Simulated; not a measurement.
KNaCl2 (R-3m) from a database structure, relaxed with r2SCAN, was run in a PAW code under altered settings. All numbers are computed, without spin polarisation but where a row says otherwise.

```
K Na Cl
1.0
     2.09329    1.20856    6.94438
    -2.09329    1.20856    6.94438
     0.00000   -2.41712    6.94438
K Na Cl
1 1 2
Direct
  0.50000 0.50000 0.50000
  0.00000 0.00000 0.00000
  0.74072 0.74072 0.74072
  0.25928 0.25928 0.25928
```

The base run's other keys:
```yaml
kpoints:
  mp_grid: { grid: [4, 4, 4] }
hamiltonian:
  xc: hse06
scf:
  occupations: { method: fixed }
  n_extra_bands: 5
```

It takes 12 iterations with 2021 plane waves at 420 eV and 13 k points, and leaves a mean stress of +0.52 GPa. The gap over this mesh is 6.438 eV. It ran on 4 threads of Arm Neoverse N1, with other jobs on the host.

Outcomes, with energy and stress as changes against the base:
```csv
setting,outcome,ΔF (meV/atom),Δ mean stress (GPa),gap on the mesh (eV),iterations,wall time
"PBE hybrid, exx coeff 0.3, omega 0.1 1/Å",converged,–,-0.1,7.136,12,28 s
"PBE hybrid, exx coeff 1.0, unscreened",converged,–,-1.4,13.619,21,39 s
"PBE hybrid, exx coeff 0.3, omega 0.3 1/Å",converged,–,-0.1,6.416,12,28 s
"scf.exx.q_mesh: [3, 3, 3]",refused,–,–,–,–,0.46 s
scf.convergence.dr2_threshold: 1e-12,converged,0.0,0.0,6.438,14,28 s
```
A dash marks a value that wasn't obtained or can't be compared. Stress is positive in compression. The base took 28 s.

- PBE hybrid, exx coeff 0.3, omega 0.1 1/Å. That is 30 % exact exchange, screened with ω = 0.1 1/Å, against HSE06's 25 % screened at 0.208 1/Å. The mean stress moves by -0.1 GPa and the gap on the mesh by +0.698 eV (to 7.136). Totals of different functionals aren't comparable. The program warns that on this mesh the truncation of the exchange isn't bounded, so part of the change can be an error of the mesh.
- PBE hybrid, exx coeff 1.0, unscreened. That is 100 % exact exchange, at all ranges, against HSE06's 25 % screened at 0.208 1/Å. The mean stress moves by -1.4 GPa and the gap on the mesh by +7.181 eV (to 13.619). Totals of different functionals aren't comparable.
- PBE hybrid, exx coeff 0.3, omega 0.3 1/Å. That is 30 % exact exchange, screened with ω = 0.3 1/Å, against HSE06's 25 % screened at 0.208 1/Å. The mean stress moves by -0.1 GPa and the gap on the mesh by -0.021 eV (to 6.416). Totals of different functionals aren't comparable.
- scf.exx.q_mesh: [3, 3, 3]. It is rejected at once. Error: invalid value for `scf.exx.q_mesh`: must divide elementwise kpoints.mp_grid.grid

Within 1 meV an atom, 0.1 GPa and 0.005 eV of the base stay: scf.convergence.dr2_threshold: 1e-12.

The program warns that its thresholds are loose for a hybrid's stress.
